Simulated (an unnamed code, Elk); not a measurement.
**Deep levels in Sb**

```yaml
crystal:
  lattice:
    - [3.36900, 0.00000, 0.00000]
    - [-1.68450, 2.91764, 0.00000]
    - [0.00000, 0.00000, 5.33000]
  atoms:
    - { symbol: Sb, position: [0.33333, 0.66667, 0.25000] }
    - { symbol: Sb, position: [0.66667, 0.33333, 0.75000] }
```

Atom numbers follow the list: Sb1, Sb2.

The cell is COD entry 1539203, as deposited and not checked against the literature; nothing was relaxed.

Theory: DFT, PBE, all-electron APW+lo, Dirac cores, scalar-relativistic bands (Elk 11.2.3 with local patches).

Settings: a Γ-centred 11×11×6 k mesh, Fermi–Dirac smearing of 0.0544 eV, R·Kmax = 8 on the mean sphere radius, lmax = 10, no spin polarisation; the unnamed code's LAPW agrees with Elk's plain run of this crystal in finding no gap (where the two part, Elk's levels and gaps are left out).

Levels are Kohn–Sham eigenvalues in eV below the Fermi level. Cores are solved by the Dirac equation on point nuclei, without Breit or QED terms; the bands are scalar-relativistic. These are initial-state values: measured binding energies are usually larger (except deep s levels of the heaviest atoms), while splittings and shifts carry over better.

Problem. List the core levels of Sb1.

Solution. 1s 30281.1, 2s 4602.9, 2p1/2 4305.8, 2p3/2 4054.0, 3s 899.08, 3p1/2 777.67, 3p3/2 731.20, 3d3/2 516.89, 3d5/2 507.24, 4s 144.50, 4p1/2 103.45, 4p3/2 94.87.

Problem. What are the spin–orbit splittings of the core shells of Sb1?

Solution. 2p 251.8 eV, 3p 46.5 eV, 3d 9.6 eV, 4p 8.6 eV.

Shifts from these values (positive: deeper below the Fermi level) under changes of the run:

| change | Sb1 1s (eV) | Sb1 4p3/2 (eV) |
| --- | --- | --- |
| functional PBEsol | ? | ? |
| volume scaled by 1.03 | -0.01 | -0.02 |
| volume scaled by 0.97 | +0.02 | +0.03 |
| functional LDA | -35.17 | -0.44 |
| volume scaled by 0.94 | +0.03 | +0.06 |
| volume scaled by 0.98 | +0.01 | +0.02 |
| volume scaled by 1.01 | 0.00 | -0.01 |
| volume scaled by 1.04 | -0.02 | -0.03 |
| volume scaled by 0.96 | +0.02 | +0.04 |
| volume scaled by 0.99 | +0.01 | +0.01 |
| volume scaled by 1.02 | -0.01 | -0.02 |
| volume scaled by 1.06 | -0.02 | -0.04 |

Problem. What belongs in the row "functional PBEsol", column "Sb1 1s (eV)"?

Solution. -15.66.

Problem. What belongs in the row "functional PBEsol", column "Sb1 4p3/2 (eV)"?

Solution. -0.22.

Wall time with 2 atoms in the input: unnamed code, 31 s, on one thread. Time covers all that its run computed. Some hosts were shared, so times are rough. The unnamed code was a development build.
